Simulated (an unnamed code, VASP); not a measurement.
# Sn24O47 (V_O hop (2.6 A)) in two plane-wave programs

Aim: how closely do two programs agree when they are given the same cell, functional and k mesh? The cell is taken from a series of runs on this material, whose earlier steps may have relaxed, scaled, displaced or heated it; both programs get it as it stands.

Method: plane waves, with VASP 6.6.1 beside it; PBEsol and r2SCAN, in the unnamed code.

**1. The structure**

The cell holds 71 atoms: 24 Sn and 47 O. Its edges and angles: a = 9.537 Å, b = 9.537 Å, c = 9.637 Å, α = 90.0°, β = 90.0°, γ = 90.0°. It derives from SnO2 (SnO2 (P4_2/mnm)). Nearest the centre at fractional (0.500, 0.500, 0.500): O52 at 1.31 Å, Sn22 at 1.59 Å, Sn24 at 1.59 Å, O66 at 2.61 Å, O32 at 2.62 Å, O36 at 2.62 Å, O70 at 2.62 Å, Sn9 at 3.38 Å.

**2. The unnamed code: single point, PBEsol**

The unnamed code runs on its default PAW (the set named soft_2) files.

A single point takes one fixed geometry, so differences don't come from the geometry; what else differs is listed under the comparison.

File input.yaml:

```yaml
crystal:
  lattice:
    - [9.53680188, 0.0, 0.0]
    - [0.0, 9.53680188, 0.0]
    - [0.0, 0.0, 9.63728464]
  atoms:
    - { symbol: Sn, position: [0.24990921, 0.24943438, 0.16703364] }
    - { symbol: Sn, position: [-0.00018586, 4.5e-05, 0.00040597] }
    - { symbol: O, position: [0.09623825, 0.40216482, 0.16807059] }
    - { symbol: O, position: [0.40278317, 0.09619848, 0.16647091] }
    - { symbol: O, position: [0.15242473, 0.15324976, 0.00034694] }
    - { symbol: O, position: [0.34598427, 0.3474261, 0.00076347] }
    - { symbol: Sn, position: [0.2476271, 0.2483058, 0.50049063] }
    - { symbol: Sn, position: [0.00033468, -0.00062097, 0.33325934] }
    - { symbol: O, position: [0.09555797, 0.40240956, 0.50044455] }
    - { symbol: O, position: [0.40153579, 0.09566854, 0.50037492] }
    - { symbol: O, position: [0.15197429, 0.15247319, 0.33340385] }
    - { symbol: O, position: [0.34785364, 0.3437762, 0.33530646] }
    - { symbol: Sn, position: [0.25028543, 0.24964718, 0.83407192] }
    - { symbol: Sn, position: [0.00047437, -0.00048788, 0.66755469] }
    - { symbol: O, position: [0.09706066, 0.40281468, 0.83282975] }
    - { symbol: O, position: [0.40290268, 0.09619836, 0.83449075] }
    - { symbol: O, position: [0.15202475, 0.15270911, 0.66763786] }
    - { symbol: O, position: [0.34877517, 0.34352374, 0.6656382] }
    - { symbol: Sn, position: [0.25091579, 0.74903388, 0.16713589] }
    - { symbol: Sn, position: [0.00082997, 0.49929269, 0.00038262] }
    - { symbol: O, position: [0.09733856, 0.9027848, 0.16647773] }
    - { symbol: O, position: [0.40436336, 0.59533281, 0.16990142] }
    - { symbol: O, position: [0.15518879, 0.65116321, 0.00047955] }
    - { symbol: O, position: [0.34883609, 0.844471, 0.0003598] }
    - { symbol: Sn, position: [0.2491989, 0.75064003, 0.50041868] }
    - { symbol: Sn, position: [0.00013212, 0.50116491, 0.33374616] }
    - { symbol: O, position: [0.09653234, 0.90350734, 0.50041463] }
    - { symbol: O, position: [0.15272489, 0.65355604, 0.3334099] }
    - { symbol: O, position: [0.34680891, 0.84663387, 0.33359095] }
    - { symbol: Sn, position: [0.25078814, 0.74892273, 0.83370908] }
    - { symbol: Sn, position: [7.844e-05, 0.50102616, 0.66711629] }
    - { symbol: O, position: [0.09724118, 0.90269618, 0.83433795] }
    - { symbol: O, position: [0.40427974, 0.59528694, 0.83097699] }
    - { symbol: O, position: [0.15296347, 0.65326488, 0.66724328] }
    - { symbol: O, position: [0.34648125, 0.84691099, 0.66743167] }
    - { symbol: Sn, position: [0.74981871, 0.25019874, 0.16639641] }
    - { symbol: Sn, position: [0.50053872, -0.00100832, 0.00043129] }
    - { symbol: O, position: [0.5979612, 0.40315418, 0.16540734] }
    - { symbol: O, position: [0.90259888, 0.09711522, 0.16778565] }
    - { symbol: O, position: [0.65342626, 0.15200762, 0.00046357] }
    - { symbol: O, position: [0.84799612, 0.34623207, 0.000335] }
    - { symbol: Sn, position: [0.7507905, 0.24902361, 0.5003977] }
    - { symbol: Sn, position: [0.49881407, -0.00025896, 0.33370124] }
    - { symbol: O, position: [0.40284576, 0.59682147, 0.50043391] }
    - { symbol: O, position: [0.90247751, 0.09723674, 0.50040902] }
    - { symbol: O, position: [0.64898337, 0.15712496, 0.3342765] }
    - { symbol: O, position: [0.84227875, 0.35138159, 0.33466907] }
    - { symbol: Sn, position: [0.74962925, 0.25000862, 0.83440847] }
    - { symbol: Sn, position: [0.49865676, -0.00028128, 0.66706263] }
    - { symbol: O, position: [0.59689004, 0.40211333, 0.83538415] }
    - { symbol: O, position: [0.90254863, 0.09706857, 0.83301037] }
    - { symbol: O, position: [0.64829357, 0.15771104, 0.66614396] }
    - { symbol: O, position: [0.84294627, 0.35061267, 0.66654226] }
    - { symbol: Sn, position: [0.75022472, 0.74957856, 0.16674297] }
    - { symbol: Sn, position: [0.49894952, 0.50090672, 0.00043492] }
    - { symbol: O, position: [0.59724699, 0.90299622, 0.16799095] }
    - { symbol: O, position: [0.90347069, 0.59676268, 0.16632343] }
    - { symbol: O, position: [0.65219908, 0.65410225, 6.25e-05] }
    - { symbol: O, position: [0.84678565, 0.84725309, 0.00046013] }
    - { symbol: Sn, position: [0.75155241, 0.75220914, 0.50031616] }
    - { symbol: Sn, position: [0.50231416, 0.49726544, 0.33556943] }
    - { symbol: O, position: [0.5976598, 0.90451604, 0.50038593] }
    - { symbol: O, position: [0.90395779, 0.59808494, 0.50043239] }
    - { symbol: O, position: [0.65616053, 0.65128867, 0.33518257] }
    - { symbol: O, position: [0.84736799, 0.84763171, 0.33318402] }
    - { symbol: Sn, position: [0.75039757, 0.74994391, 0.83378701] }
    - { symbol: Sn, position: [0.50251654, 0.49759113, 0.66528822] }
    - { symbol: O, position: [0.59783195, 0.90376883, 0.83272824] }
    - { symbol: O, position: [0.90344287, 0.59688276, 0.83434366] }
    - { symbol: O, position: [0.65589902, 0.65209241, 0.66549007] }
    - { symbol: O, position: [0.84755167, 0.84766292, 0.66740957] }
basis:
  ecutwfc: 420
  xc_grid: 2
hamiltonian:
  xc: pbesol
kpoints:
  mp_grid: { grid: [2, 2, 2], shift: [0.5, 0.5, 0.5] }
scf:
  occupations: { method: fixed }
  max_iter: 120
output:
  forces: true
  eigenvalues: true
checkpoint:
  write: "../q0.end.mesh.run"
  compress: false
  write_wavefunctions: false
  write_every: 100000
```

Command:

```sh
dft run input.yaml --threads 4 --pin off --max-ram 14131MiB --backend cpu --events-out ev --progress --plain --runs-dir out
```

Numbers of over 12 decimals in the logs are rounded to 6 here.

The program printed:

```text
Engine: dft, aarch64-unknown-linux-gnu
Pseudopotentials: kind: paw
Pseudopotential: Sn, paw, valence charge 14, recommended cutoff 420 eV (normal), Sn.paw
Pseudopotential: O, paw, valence charge 6, recommended cutoff 420 eV (normal), O.paw
Functional definition: PBEsol
  exchange = pbesol_x
  correlation = pbesol_c
Crystal: 71 atoms, lattice volume = 876.517 Å³
Basis set: ecut = 420 eV, 17113 PW (Γ), exchange–correlation on 128×128×144 points (8 copies of the dense FFT grid, shifted against one another)
Bands: 380, of which v1, the nominal top of the filled ones, is band 309 counted from 1 (308 counted from 0)
Symmetry: 1 space group operations
Space group: P1 (ITA 1), of the structure as read, at distance tolerance 9.6e-5 Å
k-points: 4 of 8 (time reversal used)
Non-local potential: Sn, projectors of the file, l = 0: 2, l = 1: 2, l = 2: 2, l = 3: 2
Non-local potential: O, projectors of the file, l = 0: 2, l = 1: 2, l = 2: 1
PAW form: soft (Blöchl's): semilocal exchange-correlation on the pseudo side does not see the compensation charge
PAW frozen core: Sn, regenerated for the run's functional, and the local potential with it (the file was generated under x = pbe(κ = 0.804, μ = 0.219515), c = pbe(β = 0.066725))
PAW frozen core: O, regenerated for the run's functional, and the local potential with it (the file was generated under x = pbe(κ = 0.804, μ = 0.219515), c = pbe(β = 0.066725))
PAW one-centre angular grid: Sn, 590 points (default); XC on 64 Gauss nodes
PAW one-centre angular grid: O, 110 points (default); XC on 64 Gauss nodes
Initial density: superposition of atomic densities (neutral atoms: chi_scale 0, normalization atom), corrected by the library's trained network
Initial wavefunctions: pseudopotential atomic-orbital guess
Functional: x = pbesol(κ = 0.804, μ = 0.123457), c = pbesol(β = 0.046)
SCF iter   1: F=—  HF=-169155.100340 eV  |F-HF|=—  |Δ(HF+E_count)|=         —  Δρ=1.64e-2  dr2=2.00e0  ethr=1.77e-3  ⟨swp⟩=4.0  Hψ=5476  notcnv=0  defer=274
preconditioner: auto → Resta (q_TF=auto, 2.574 Å⁻¹)  ε∞=3.6  [insulator: Δε(μ)=1.387 eV  Ē_g=19.272 eV  n_scr=250 (ndim 8)  ℏωp=31.2 eV  f_vac=0.029  ε∞_Penn≈3.6]
SCF iter   2: F=—  HF=-169154.560450 eV  |F-HF|=—  |Δ(HF+E_count)|=   5.40e-1  Δρ=3.01e-3  dr2=3.63e-2  ethr=3.24e-4  ⟨swp⟩=2.0  Hψ=2242  notcnv=0  defer=276
SCF iter   3: F=—  HF=-169154.555852 eV  |F-HF|=—  |Δ(HF+E_count)|=   4.60e-3  Δρ=1.36e-3  dr2=9.50e-3  ethr=5.87e-6  ⟨swp⟩=2.0  Hψ=2506  notcnv=0  defer=188
automatic band count: iteration 3 solves 358 bands in place of 380: the levels show a gap, and the empty bands left out lie too high to hold charge; the band table lists the bands solved (type scf.n_extra_bands for more)
SCF iter   4: F=—  HF=-169154.556028 eV  |F-HF|=—  |Δ(HF+E_count)|=   1.76e-4  Δρ=5.26e-4  dr2=1.89e-3  ethr=1.54e-6  ⟨swp⟩=2.5  Hψ=1950  notcnv=0  defer=188
SCF iter   5: F=—  HF=-169154.556063 eV  |F-HF|=—  |Δ(HF+E_count)|=   3.50e-5  Δρ=2.27e-4  dr2=4.52e-4  ethr=3.06e-7  ⟨swp⟩=2.0  Hψ=1988  notcnv=0  defer=179
SCF iter   6: F=—  HF=-169154.556027 eV  |F-HF|=—  |Δ(HF+E_count)|=   3.60e-5  Δρ=4.87e-5  dr2=1.72e-5  ethr=7.32e-8  ⟨swp⟩=2.0  Hψ=1942  notcnv=0  defer=170
SCF iter   7: F=—  HF=-169154.557109 eV  |F-HF|=—  |Δ(HF+E_count)|=   1.08e-3  Δρ=3.00e-5  dr2=6.84e-6  ethr=2.78e-9  ⟨swp⟩=2.0  Hψ=2018  notcnv=0  defer=170
SCF iter   8: F=—  HF=-169154.557108 eV  |F-HF|=—  |Δ(HF+E_count)|=   8.21e-7  Δρ=5.97e-6  dr2=3.11e-7  ethr=1.11e-9  ⟨swp⟩=2.0  Hψ=1958  notcnv=0  defer=170
SCF iter   9: F=-169154.557109 eV  HF=-169154.557109 eV  |F-HF|=2.89e-8  |Δ(HF+E_count)|=   8.99e-8  Δρ=2.80e-6  dr2=6.43e-8  ethr=1.62e-11  ⟨swp⟩=12.5  Hψ=6613  notcnv=0
SCF 1 converged in 9 iterations: F = -169154.557109 eV  dr2 = 6.43e-8
  greatest PAW one-centre occupation: 0.997 electrons in one spin orbital (limit 2), on the Sn atom at site 7 (counted from 0), in its partial waves of l = 2
SCF converged after 9 iterations
Free energy (F): -169154.557109 eV
Harris-Foulkes:  -169154.557109 eV  (|F-HF|=2.89e-8)
Internal energy: -169154.557109 eV  (E = F + TS)
E sigma→0 (E₀):  -169154.557109 eV
Fermi energy:    10.006540 eV
--- Per-component energies (eV) ---
  E_band       = -1686.540989
  E_kinetic    = 12776.031382
  E_local      = -34885.307746  (includes V_loc(G=0)·N_el)
  E_nonlocal   = 1616.974291
  E_hartree    = 18030.470044
  E_xc         = -12453.540660
  E_vxc        = -6648.852631  (∫ρ·V_xc dr)
  E_paw        = -104994.428735  (= ΣΔE_a)
  E_vpaw       = -10606.462152  (= ΣTr[D̂ρ^β])
  E_aug_tail   = 0.116281  (compensation charges beyond the density's cutoff)
  E_ewald      = -49253.366651
  E_core_change = 8.494686  (= ΣΔE_core)
  E_smearing   = -0.000000  (= −TS)
  E_closure    = -0.000000  (closes the sum)
  Σ components = -169154.557109   (vs F -169154.557109, Δ=0.00e0)
--- Forces (eV/Å), atoms counted from 1 ---
[...]
k-point 2: bands = [... 305 lower, 8.4720, 8.5160, 8.8182, 9.9975, 11.3113, 12.0708, 12.4671, 12.5178, ... 45 higher]
  k-point 3: bands = [... 305 lower, 8.4714, 8.5161, 8.8182, 9.9975, 11.3114, 12.0699, 12.4683, 12.5178, ... 45 higher]
```

Run time: 81 s. Hardware: 4 threads of Arm Neoverse V1, shared host; peak memory 5.4 GiB.

The column dr2 measures how far the density is from self-consistency, as an energy; F and HF (Harris–Foulkes) agree once it is small.

**3. VASP: single point, PBEsol**

The same cell, functional and mesh now go to VASP, with its own data sets.

Lines of VASP's logs that name or quote its potential files are left out.

File INCAR:

```
SYSTEM = Sn24O47
PREC = Accurate
ENCUT = 520
EDIFF = 1E-06
NELM = 120
ISMEAR = 0
SIGMA = 0.01
LREAL = Auto
ALGO = Normal
GGA = PS
NBANDS = 360
LORBIT = 11
LWAVE = .FALSE.
LCHARG = .FALSE.
ISIF = 2
ISYM = 0
LASPH = .TRUE.
GGA_COMPAT = .FALSE.
EFERMI = MIDGAP
KPAR = 4
```

File POSCAR:

```
Sn24O47
1.0
    9.5368018790      0.0000000000      0.0000000000
    0.0000000000      9.5368018790      0.0000000000
    0.0000000000      0.0000000000      9.6372846376
Sn O
24 47
Direct
    0.2499092114      0.2494343786      0.1670336379
    0.9998141438      0.0000450030      0.0004059737
    0.2476270964      0.2483058016      0.5004906343
    0.0003346813      0.9993790308      0.3332593391
    0.2502854277      0.2496471790      0.8340719216
    0.0004743744      0.9995121244      0.6675546891
    0.2509157851      0.7490338759      0.1671358930
    0.0008299740      0.4992926868      0.0003826165
    0.2491988993      0.7506400293      0.5004186780
    0.0001321231      0.5011649137      0.3337461629
    0.2507881399      0.7489227303      0.8337090787
    0.0000784377      0.5010261582      0.6671162871
    0.7498187114      0.2501987402      0.1663964073
    0.5005387243      0.9989916773      0.0004312926
    0.7507905014      0.2490236128      0.5003976958
    0.4988140655      0.9997410411      0.3337012441
    0.7496292502      0.2500086214      0.8344084653
    0.4986567650      0.9997187186      0.6670626290
    0.7502247221      0.7495785588      0.1667429681
    0.4989495231      0.5009067159      0.0004349191
    0.7515524054      0.7522091433      0.5003161580
    0.5023141586      0.4972654357      0.3355694301
    0.7503975699      0.7499439115      0.8337870149
    0.5025165448      0.4975911326      0.6652882240
    0.0962382544      0.4021648207      0.1680705948
    0.4027831672      0.0961984758      0.1664709056
    0.1524247338      0.1532497616      0.0003469412
    0.3459842686      0.3474260954      0.0007634710
    0.0955579712      0.4024095565      0.5004445533
    0.4015357851      0.0956685394      0.5003749177
    0.1519742910      0.1524731885      0.3334038516
    0.3478536410      0.3437762012      0.3353064608
    0.0970606565      0.4028146786      0.8328297545
    0.4029026818      0.0961983591      0.8344907510
    0.1520247526      0.1527091056      0.6676378600
    0.3487751733      0.3435237444      0.6656381955
    0.0973385637      0.9027847969      0.1664777340
    0.4043633588      0.5953328052      0.1699014241
    0.1551887949      0.6511632052      0.0004795480
    0.3488360923      0.8444709995      0.0003598036
    0.0965323387      0.9035073410      0.5004146278
    0.1527248902      0.6535560369      0.3334099006
    0.3468089077      0.8466338668      0.3335909527
    0.0972411807      0.9026961801      0.8343379498
    0.4042797350      0.5952869384      0.8309769880
    0.1529634704      0.6532648762      0.6672432804
    0.3464812494      0.8469109939      0.6674316718
    0.5979611971      0.4031541771      0.1654073364
    0.9025988759      0.0971152178      0.1677856485
    0.6534262584      0.1520076239      0.0004635675
    0.8479961219      0.3462320683      0.0003349994
    0.4028457613      0.5968214660      0.5004339115
    0.9024775119      0.0972367392      0.5004090200
    0.6489833734      0.1571249622      0.3342765015
    0.8422787524      0.3513815884      0.3346690734
    0.5968900438      0.4021133336      0.8353841462
    0.9025486340      0.0970685739      0.8330103676
    0.6482935652      0.1577110449      0.6661439557
    0.8429462736      0.3506126661      0.6665422631
    0.5972469930      0.9029962181      0.1679909482
    0.9034706901      0.5967626781      0.1663234311
    0.6521990828      0.6541022533      0.0000624953
    0.8467856477      0.8472530911      0.0004601345
    0.5976598021      0.9045160417      0.5003859279
    0.9039577853      0.5980849401      0.5004323855
    0.6561605271      0.6512886689      0.3351825660
    0.8473679865      0.8476317132      0.3331840163
    0.5978319467      0.9037688330      0.8327282391
    0.9034428651      0.5968827559      0.8343436582
    0.6558990216      0.6520924078      0.6654900684
    0.8475516665      0.8476629194      0.6674095702
```

File KPOINTS:

```
Points of the shifted mesh
8
Reciprocal
 0.2500000000  0.2500000000  0.2500000000 1
 0.2500000000  0.2500000000  0.7500000000 1
 0.2500000000  0.7500000000  0.2500000000 1
 0.2500000000  0.7500000000  0.7500000000 1
 0.7500000000  0.2500000000  0.2500000000 1
 0.7500000000  0.2500000000  0.7500000000 1
 0.7500000000  0.7500000000  0.2500000000 1
 0.7500000000  0.7500000000  0.7500000000 1
```

Potentials, in the order of the species: Sn_d and O (PBE family, release 64).

Command:

```sh
mpirun -np 8 vasp_std
```

The program printed:

```text
[banner, memory and clock lines left out]
running    8 mpi-ranks, on    1 nodes
[...]
|                                                                             |
|           W    W    AA    RRRRR   N    N  II  N    N   GGGG   !!!           |
|           W    W   A  A   R    R  NN   N  II  NN   N  G    G  !!!           |
|           W    W  A    A  R    R  N N  N  II  N N  N  G       !!!           |
|           W WW W  AAAAAA  RRRRR   N  N N  II  N  N N  G  GGG   !            |
|           WW  WW  A    A  R   R   N   NN  II  N   NN  G    G                |
|           W    W  A    A  R    R  N    N  II  N    N   GGGG   !!!           |
|                                                                             |
|     For optimal performance we recommend to set                             |
|       NCORE = 2 up to number-of-cores-per-socket                            |
|     NCORE specifies how many cores store one orbital (NPAR=cpu/NCORE).      |
|     This setting can greatly improve the performance of VASP for DFT.       |
[...]
|                                                                             |
|     You enforced a specific xc type in the INCAR file but a different       |
|     [... a line on the potential file left out ...]
|     I HOPE YOU KNOW WHAT YOU ARE DOING!                                     |
|                                                                             |

 LDA part: xc-table for (Slater+PW92), standard interpolation
 POSCAR, INCAR and KPOINTS ok, starting setup
[...]
entering main loop
       N       E                     dE             d eps       ncg     rms          rms(c)
DAV:   1     0.138242379359E+05    0.13824E+05   -0.23161E+05  5760   0.273E+03
DAV:   2     0.298659652832E+04   -0.10838E+05   -0.10430E+05  5760   0.861E+02
DAV:   3    -0.978415277983E+02   -0.30844E+04   -0.29298E+04  6056   0.350E+02
DAV:   4    -0.510665604610E+03   -0.41282E+03   -0.40357E+03  6728   0.135E+02
[...]
DAV:  14    -0.466935882844E+03    0.17832E-05   -0.65677E-05  8536   0.288E-02    0.122E-02
DAV:  15    -0.466935879391E+03    0.34528E-05   -0.19510E-05  8136   0.178E-02    0.720E-03
DAV:  16    -0.466935878877E+03    0.51400E-06   -0.86877E-06  5536   0.932E-03
   1 F= -.46693588E+03 E0= -.46693588E+03  d E =0.000000E+00
```

From OUTCAR (step 3):

```text
 POSITION                                       TOTAL-FORCE (eV/Angst)
 -----------------------------------------------------------------------------------
      2.38333      2.37881      1.60975        -0.011884     -0.001882     -0.022997
      9.53503      0.00043      0.00391        -0.002078      0.000332     -0.002327
      2.36157      2.36804      4.82337        -0.012256     -0.013130      0.023200
      0.00319      9.53088      3.21172         0.001640      0.008648     -0.001650
      2.38692      2.38084      8.03819         0.001570      0.002329     -0.005327
      0.00452      9.53215      6.43341        -0.003554      0.002532      0.005992
      2.39293      7.14339      1.61074        -0.006423      0.009818      0.010739
      0.00792      4.76166      0.00369        -0.002979      0.004469      0.000123
      2.37656      7.15871      4.82268         0.020192     -0.020874      0.006445
      0.00126      4.77951      3.21641        -0.012772     -0.006906      0.003378
      2.39172      7.14233      8.03469        -0.013797      0.003205      0.005401
      0.00075      4.77819      6.42919         0.006358      0.001413      0.002799
      7.15087      2.38610      1.60361         0.012480     -0.001616     -0.001749
      4.77354      9.52719      0.00416        -0.001903      0.005519      0.002090
[...]
-----------------------------------------------------------------------------------
    total drift:                               -0.012670      0.013437     -0.022434

  FREE ENERGIE OF THE ION-ELECTRON SYSTEM (eV)
  ---------------------------------------------------
  free  energy   TOTEN  =      -466.9358788771 eV

  energy  without entropy=     -466.9358788771  energy(sigma->0) =     -466.93587888
```

The run ends at a pressure of 1.21 GPa, with forces up to 0.055 eV/Å.

**4. Comparison**

Known differences besides the potentials themselves: fixed occupations in the unnamed code, narrow Gaussian smearing in VASP; the cutoff is 420 eV in the unnamed code and 520 eV in VASP (PREC = Accurate, projectors in real space); the unnamed code makes its cores anew for this functional, VASP keeps those of its PBE data sets. Total energies have different zeros and are not compared.

Both answers:

```
              quantity  unnamed  VASP  difference
gap on the k mesh (eV)   1.305  1.308      -0.004
```

The largest component of a force difference here is 48 meV/Å. A gap on the mesh is an upper bound, since the band edges may lie between its points.

[end of part 1 of 2]

[Lines on the potential files, build, host, timing and source positions are cut from VASP's logs without a mark.]

[Logs are printed without paths, hosts, clocks, repeated set-up lines and the standing remarks that a program may print on its own settings, such as how far it seeks lower states.]

[Hosts, paths, dates, database ids (printed as entryN), source tags and the programs' standing remarks are cut or masked in the printed files.]

[VASP runs that did not converge can be left out without a line of their own.]
